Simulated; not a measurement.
## SiC: Hf on a Si site

Theory: DFT PBE, scalar-relativistic, plane waves, PAW. Run with 420 eV cutoff, 2×2×2 k-mesh, shifted by half a step, Gaussian smearing of 0.01 eV, collinear spin in charge +1, -1 alone.

Host crystal, relaxed:

```cif
data_structure
_symmetry_space_group_name_H-M 'P 1'
_symmetry_Int_Tables_number 1
_cell_length_a 3.0969
_cell_length_b 3.0969
_cell_length_c 3.0969
_cell_angle_alpha 60.000
_cell_angle_beta 60.000
_cell_angle_gamma 60.000
_cell_volume 21.00
loop_
_atom_site_label
_atom_site_type_symbol
_atom_site_fract_x
_atom_site_fract_y
_atom_site_fract_z
_atom_site_occupancy
Si1 Si 0.25000 0.25000 0.25000 1
C1 C 0.00000 0.00000 0.00000 1
```

Supercell of 32 atoms, rows in host cell vectors: 1 1 -3; 1 1 1; 1 -3 1. Atoms relax at the host's cell from a start displaced at random by 0.05 Å near the defect, so other minima may exist. The cell is small, so energies carry finite-size errors of tenths of an eV. The host's Kohn–Sham gap is 1.37 eV. Atoms are taken from and returned to the elements' standard states. Charged cells are corrected for image charges with the computed static dielectric tensor (mean 10.4) and aligned with the host's potential at far atoms (alignment terms reach 1.12 eV; the program doubts the alignment in some charges, where it is up to 1.12 eV). No band-filling term is added, and the Fermi level counts from the host's valence band top.

Spin-orbit coupling is left out, which matters for the bands and energies of heavy elements.

Defect: Hf on a Si site at (0.250, 0.250, 0.250) of the host cell.

Q: What is the formation energy of the neutral defect?

A: 1.88 eV.

Q: Does the neutral defect carry a moment, and how do its surroundings relax?

A: The neutral run had no spin polarisation, so a moment wasn't tested. The nearest neighbours before are 4 C at 1.90 Å; after relaxation the atoms near the site are 4 C at 2.09 Å; the largest move is 0.20 Å.

Q: Charges +1, 0, -1 were computed. Which is stable where in the gap?

A: Among the charges computed the stable one is 0 at the valence band top and stays so across the gap. In charge +1, -1 the extra carrier would gain by moving to a band edge of the host, so it isn't bound in the gap. In charge +1, -1 the cell has partly filled bands: a level of the defect may be part filled, the carrier may sit in the host's bands, or levels may cross between the k points, so transitions that involve it are doubtful. Without the alignment that the program doubts, the level (+1/0) would lie at 0.36 eV, inside the gap, so these runs don't decide whether the defect changes charge there. Levels between neighbouring charges: (+1/0) -0.63 eV, (0/-1) 2.14 eV.

Time and hardware: 7 of the runs behind this (inputs of 2 to 32 atoms) took 1.4 to 66 s of wall time each (median 15 s), on 1 to 4 threads of Arm Neoverse V1 or Intel Xeon 6975P-C (Granite Rapids), where recorded. Among them: PBE single point, 2.5 s on 4 threads; PBE relaxation (3 runs), 15 to 66 s each on 4 threads. Launch command of the longest: `dft run input.yaml --threads 4 --pin off --max-ram 10240MiB --backend cpu --events-out ev --progress --plain --runs-dir out`. Each time covers all that its run computed. Some machines were shared, so the times are rough. The program was a development build.
